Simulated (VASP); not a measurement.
# Eu2O3 (P-3m1) in VASP: notebook, part 2 of 2

VASP 6.6.1.

## (3) Single point, PBE, collinear spin, ferromagnetic start

INCAR reads:

```
SYSTEM = Eu2O3
ALGO     = Fast           ! electronic algorithm
EDIFF    = 1E-6           ! SCF threshold, eV
ENCUT    = 520            ! plane-wave cutoff, eV
GGA      = PE             ! functional
ISIF     = 2              ! what is computed and relaxed
ISMEAR   = 0              ! smearing method
ISPIN    = 2              ! spin polarisation
LASPH    = .TRUE.         ! aspherical terms in the spheres
LCHARG   = .FALSE.        ! write CHGCAR
LMAXMIX  = 6              ! l up to which the mixer works
LORBIT   = 11             ! projections on sites
LREAL    = .FALSE.        ! projectors in reciprocal space
LWAVE    = .FALSE.        ! write WAVECAR
MAGMOM   = 7 7 0 0 0      ! initial moments
NBANDS   = 38             ! bands
NELM     = 150            ! most SCF steps
PREC     = Accurate       ! precision mode
SIGMA    = 0.011          ! smearing width, eV
```

KPOINTS reads:

```
k-points
0
G
  8 8 5
  0 0 0
```

POSCAR reads:

```
Eu2O3
1.0
    3.7882997899      0.0000000000      0.0000000000
   -1.8941498949      3.2807638552      0.0000000000
    0.0000000000      0.0000000000      5.8208371100
Eu O
2 3
Direct
    0.3333333333      0.6666666667      0.2424440900
    0.6666666667      0.3333333333      0.7575559100
    0.3333333333      0.6666666667      0.6511035700
    0.6666666667      0.3333333333      0.3488964300
    0.0000000000      0.0000000000      0.0000000000
```

Potentials or basis: VASP PAW PBE potentials, release 64 (Eu, O).

The run is started by

```console
$ cat potpaw_PBE.64/Eu/POTCAR potpaw_PBE.64/O/POTCAR > POTCAR
$ mpirun -np 1 vasp_std > vasp.out
```

Wall time 22 min (1 thread of Intel Xeon Platinum 8488C (Sapphire Rapids), shared host); peak memory 0.34 GiB.

Results (log left out):

| Property | Result |
| --- | --- |
| Free energy | -52.1343 eV |
| Pressure | 1.7 GPa |
| Largest force | 0.085 eV/Å |
| Band gap on the k mesh | none (metal or under the smearing width) |
| Net moment | 12.00 μB per cell |
| Site moments | Eu +6.05; O -0.14, -0.19 μB |
| Valence electrons inside the program's atomic spheres | Eu 14.62; O 5.03, 4.93 |

Forces in eV/Å, atoms in the order of the input:
```
Eu   0.000  0.000  0.085
Eu   0.000  0.000 -0.085
O    0.000  0.000 -0.016
O    0.000  0.000  0.016
O    0.000  0.000  0.000
```

Stress tensor (GPa, compression positive):
```
1.33 0.00 0.00
0.00 1.33 0.00
0.00 0.00 2.40
```

Levels at points of the mesh, in eV from the Fermi level:
Spin up:
| k point | band 30 | band 31 | band 32 | band 33 | band 34 | band 35 |
| --- | --- | --- | --- | --- | --- | --- |
| (0.00, 0.00, 0.00) | -0.19 | 0.01 | 0.23 | 0.23 | 0.31 | 3.89 |
| (0.50, 0.00, 0.00) | -0.25 | -0.16 | -0.02 | 0.10 | 0.34 | 3.89 |
Spin down:
| k point | band 17 | band 18 | band 19 | band 20 | band 21 | band 22 | band 23 | band 24 |
| --- | --- | --- | --- | --- | --- | --- | --- | --- |
| (0.00, 0.00, 0.00) | -3.05 | -1.48 | -1.48 | -1.14 | 3.55 | 3.93 | 3.93 | 3.94 |
| (0.50, 0.00, 0.00) | -1.89 | -1.73 | -1.64 | -1.41 | 3.41 | 3.82 | 3.95 | 4.07 |

Caveat: spin-orbit coupling is left out, which moves the levels of the heavy elements; without U or exact exchange the f levels are misplaced, which can close gaps and shift moments and volumes.

## (4) Single point, PBE, collinear spin, ferromagnetic start

INCAR reads:

```
PREC     = Accurate       # precision mode
ENCUT    = 520            # plane-wave cutoff, eV
EDIFF    = 1E-7           # SCF threshold, eV
ISMEAR   = 0              # smearing method
SIGMA    = 0.014          # smearing width, eV
LREAL    = F              # projectors in reciprocal space
LASPH    = T              # aspherical terms in the spheres
NELM     = 150            # most SCF steps
ALGO     = Fast           # electronic algorithm
ISIF     = 2              # what is computed and relaxed
LWAVE    = F              # write WAVECAR
LCHARG   = T              # write CHGCAR
ISPIN    = 2              # spin polarisation
MAGMOM   = 7 7 0 0 0      # initial moments
LORBIT   = 11             # projections on sites
LMAXMIX  = 6              # l up to which the mixer works
GGA      = PE             # functional
LELF     = T              # ELF
LVHAR    = T
```

KPOINTS reads:

```
Automatic mesh
0
Gamma
  8 8 5
```

POSCAR is that of step 3.

The run is started by

```console
$ cat potpaw_PBE.64/Eu/POTCAR potpaw_PBE.64/O/POTCAR > POTCAR
$ mpirun -np 1 vasp_std > vasp.out
```

Run time: 31 min. Hardware: 1 thread of Intel Xeon Platinum 8488C (Sapphire Rapids), shared host; peak memory 0.35 GiB.

The run converged. Its results:

* Free energy: -52.1345 eV
* Pressure: 1.6 GPa
* Largest force: 0.084 eV/Å
* Band gap on the k mesh: none (metal or under the smearing width)
* Net moment: 12.00 μB per cell
* Site moments: Eu +6.05; O -0.14, -0.19 μB
* Valence electrons inside the program's atomic spheres: Eu 14.62; O 5.03, 4.94

Forces on the atoms (eV/Å):
```
Eu   0.000  0.000  0.084
Eu   0.000  0.000 -0.084
O    0.000  0.000 -0.016
O    0.000  0.000  0.016
O    0.000  0.000  0.000
```

Stress tensor (GPa, compression positive):
```
1.19 0.00 0.00
0.00 1.19 0.00
0.00 0.00 2.27
```

Levels at points of the mesh, in eV from the Fermi level:
Spin up:
```csv
k point,band 28,band 29,band 30,band 31,band 32,band 33,band 34,band 35,band 36,band 37
"(0.00, 0.00, 0.00)",-0.35,-0.35,-0.19,0.01,0.22,0.22,0.31,3.90,4.29,4.29
"(0.50, 0.00, 0.00)",-0.34,-0.32,-0.25,-0.16,-0.02,0.10,0.34,4.21,5.25,5.54
```
Spin down:
| k point | band 17 | band 18 | band 19 | band 20 | band 21 | band 22 | band 23 | band 24 |
| --- | --- | --- | --- | --- | --- | --- | --- | --- |
| (0.00, 0.00, 0.00) | -3.05 | -1.49 | -1.49 | -1.14 | 3.55 | 3.93 | 3.93 | 3.94 |
| (0.50, 0.00, 0.00) | -1.89 | -1.73 | -1.64 | -1.41 | 3.41 | 3.82 | 3.95 | 4.07 |

Caveat: spin-orbit coupling is left out, which moves the levels of the heavy elements; without U or exact exchange the f levels are misplaced, which can close gaps and shift moments and volumes. The state reached can hang on the start; a lower one may exist.

## (5) Relaxation of cell and atoms, PBE, collinear spin, ferromagnetic start

INCAR reads:

```
SYSTEM = Eu2O3
ALGO = Normal ; EDIFF = 1E-6
EDIFFG = -0.005 ; ENCUT = 580
GGA = PE ; IBRION = 2
ISIF = 3 ; ISMEAR = -1
ISPIN = 2 ; LASPH = .True.
LCHARG = .False. ; LMAXMIX = 6
LORBIT = 11 ; LREAL = .False.
LWAVE = .False. ; MAGMOM = 7 7 0 0 0
NELM = 150 ; NSW = 60
PREC = Accurate ; SIGMA = 0.05
```

KPOINTS reads:

```
k-points
0
Gamma
  6 6 4
  0 0 0
```

POSCAR is that of step 4.

The run is started by

```console
$ cat potpaw_PBE.64/Eu/POTCAR potpaw_PBE.64/O/POTCAR > POTCAR
$ mpirun -np 1 vasp_std > vasp.out
```

It took 27 min on 1 thread of Intel Xeon Platinum 8559C (Emerald Rapids), shared host; peak memory 0.4 GiB.

It converged, with:

| Quantity | Value |
| --- | --- |
| Free energy | -52.1880 eV |
| Relaxed volume | 14.74 Å³/atom |
| Relaxed cell | a = 3.781 Å, b = 3.781 Å, c = 5.953 Å, α = 90.00°, β = 90.00°, γ = 120.00° |
| Space group after relaxing (to 0.05 Å) | P-3m1 (No. 164) |
| Energy gained by relaxing | 2.5 meV/atom |
| Ionic steps | 24 |
| Pressure after relaxing | 0.0 GPa |
| Largest force after relaxing | 0.004 eV/Å |
| Band gap on the k mesh | none (metal or under the smearing width) |
| Net moment | 12.00 μB per cell |
| Site moments | Eu +6.05; O -0.14, -0.19 μB |
| Valence electrons inside the program's atomic spheres | Eu 14.61; O 5.03, 4.92 |

Forces in eV/Å, atoms in the order of the input:
```
Eu   0.000  0.000 -0.001
Eu   0.000  0.000  0.001
O    0.000  0.000  0.004
O    0.000  0.000 -0.004
O    0.000  0.000  0.000
```

Step by step:
| step | energy change (eV) | largest force (eV/Å) | pressure (GPa) | volume (Å³) |
| --- | --- | --- | --- | --- |
| 1 | 0.0000 | 0.0971 | 1.52 | 72.34 |
| 2 | -0.0058 | 0.1337 | -0.75 | 73.79 |
| 3 | -0.0063 | 0.1273 | -0.39 | 73.50 |
| 4 | -0.0095 | 0.0691 | -0.20 | 73.58 |
| 5 | -0.0104 | 0.0989 | -0.06 | 73.64 |
| 6 | -0.0118 | 0.0611 | 0.04 | 73.61 |
| 7 | -0.0123 | 0.0162 | 0.13 | 73.57 |
| 8 | -0.0123 | 0.0211 | 0.12 | 73.57 |
| 9 | -0.0122 | 0.0415 | 0.06 | 73.59 |
| 10 | -0.0123 | 0.0244 | 0.10 | 73.58 |
| 11 | -0.0123 | 0.0216 | 0.10 | 73.57 |
| 12 | -0.0124 | 0.0146 | -0.09 | 73.70 |
| 13 | -0.0124 | 0.0137 | -0.12 | 73.68 |
| 14 | -0.0124 | 0.0128 | -0.11 | 73.65 |
| 15 | -0.0123 | 0.0173 | -0.07 | 73.61 |
| 16 | -0.0124 | 0.0093 | 0.05 | 73.61 |
| 17 | -0.0123 | 0.0176 | 0.07 | 73.60 |
| 18 | -0.0124 | 0.0072 | 0.05 | 73.61 |
| 19 | -0.0124 | 0.0034 | 0.05 | 73.61 |
| 20 | -0.0124 | 0.0014 | 0.05 | 73.61 |
| 21 | -0.0124 | 0.0037 | 0.04 | 73.61 |
| 22 | -0.0124 | 0.0024 | 0.02 | 73.65 |
| 23 | -0.0124 | 0.0041 | 0.02 | 73.67 |
| 24 | -0.0124 | 0.0044 | -0.03 | 73.68 |

Final structure:
```
Eu O
1.0
     3.78064    0.00000    0.00000
    -1.89032    3.27413    0.00000
     0.00000    0.00000    5.95273
Eu O
2 3
Direct
  0.33333 0.66667 0.24517
  0.66667 0.33333 0.75483
  0.33333 0.66667 0.64778
  0.66667 0.33333 0.35222
  0.00000 0.00000 0.00000
```

Levels at points of the mesh, in eV from the Fermi level:
Spin up:
```tsv
k point	band 29	band 30	band 31	band 32	band 33	band 34	band 35	band 36
(0.00, 0.00, 0.00)	-0.36	-0.22	-0.04	0.19	0.19	0.28	3.75	4.44
(0.50, 0.00, 0.00)	-0.34	-0.27	-0.16	-0.04	0.08	0.29	3.80	5.26
(0.00, 0.00, 0.50)	-0.33	-0.29	-0.13	0.17	0.17	0.19	5.01	5.01
(0.50, 0.00, 0.50)	-0.37	-0.34	-0.11	-0.06	-0.02	0.15	4.88	4.89
```
Spin down:
| k point | band 17 | band 18 | band 19 | band 20 | band 21 | band 22 | band 23 | band 24 |
| --- | --- | --- | --- | --- | --- | --- | --- | --- |
| (0.00, 0.00, 0.00) | -2.99 | -1.45 | -1.45 | -1.10 | 3.52 | 3.95 | 3.97 | 3.97 |
| (0.50, 0.00, 0.00) | -1.83 | -1.69 | -1.62 | -1.42 | 3.42 | 3.81 | 3.96 | 4.05 |
| (0.00, 0.00, 0.50) | -2.09 | -2.00 | -1.46 | -1.46 | 3.75 | 3.80 | 3.97 | 3.97 |
| (0.50, 0.00, 0.50) | -2.18 | -1.86 | -1.51 | -1.19 | 3.60 | 3.72 | 3.99 | 4.05 |

Caveat: spin-orbit coupling is left out, which moves the levels of the heavy elements; without U or exact exchange the f levels are misplaced, which can close gaps and shift moments and volumes. With open d or f shells a metallic result of PBE can be an artefact of self-interaction; +U or a hybrid may open a gap.

## (6) For comparison

An earlier run on the cell as given: functional PBE; potentials or basis VASP PAW PBE potentials, release 64 (Eu, O); cutoff 520 eV; k mesh 8 × 8 × 5; occupations fermi-dirac, width 0.05 eV; collinear spin, ferromagnetic start; starting moments [7.0, 7.0, 0.0, 0.0, 0.0] μB.

- Pressure: 1.6 GPa
- Largest force: 0.096 eV/Å
- Band gap on the k mesh: none (metal or under the smearing width)
- Net moment: 12.00 μB per cell
- Site moments: Eu +6.05; O -0.14, -0.19 μB
- Valence electrons inside the program's atomic spheres: Eu 14.62; O 5.03, 4.94

## (7) Summary

| task | cell | k mesh | cutoff (eV) | smearing | gap on the mesh (eV) | pressure (GPa) | moment (μB) | largest force (eV/Å) |
| --- | --- | --- | --- | --- | --- | --- | --- | --- |
| single point | as given | 8 × 8 × 5 | 520 | gaussian 0.013 eV | none | 1.5 | 12.00 | 0.08 |
| single point | as given | 8 × 8 × 5 | 520 | gaussian 0.011 eV | none | 1.7 | 12.00 | 0.08 |
| single point | as given | 8 × 8 × 5 | 520 | gaussian 0.014 eV | none | 1.6 | 12.00 | 0.08 |
| relaxation of cell and atoms | relaxed | 6 × 6 × 4 | 580 | fermi-dirac 0.05 eV | none | 0.0 | 12.00 | - |
| single point | as given | 8 × 8 × 5 | 520 | fermi-dirac 0.05 eV | none | 1.6 | 12.00 | 0.10 |

Alike in all rows: level PBE; potentials or basis VASP PAW PBE potentials, release 64 (Eu, O); spin collinear, ferromagnetic start.

Every run on the cell as given and a fine mesh finds a metal.

Caveats: spin-orbit coupling is left out, which moves the levels of the heavy elements; without U or exact exchange the f levels are misplaced, which can close gaps and shift moments and volumes.

Absolute energies hang on the potentials; compare differences alone.
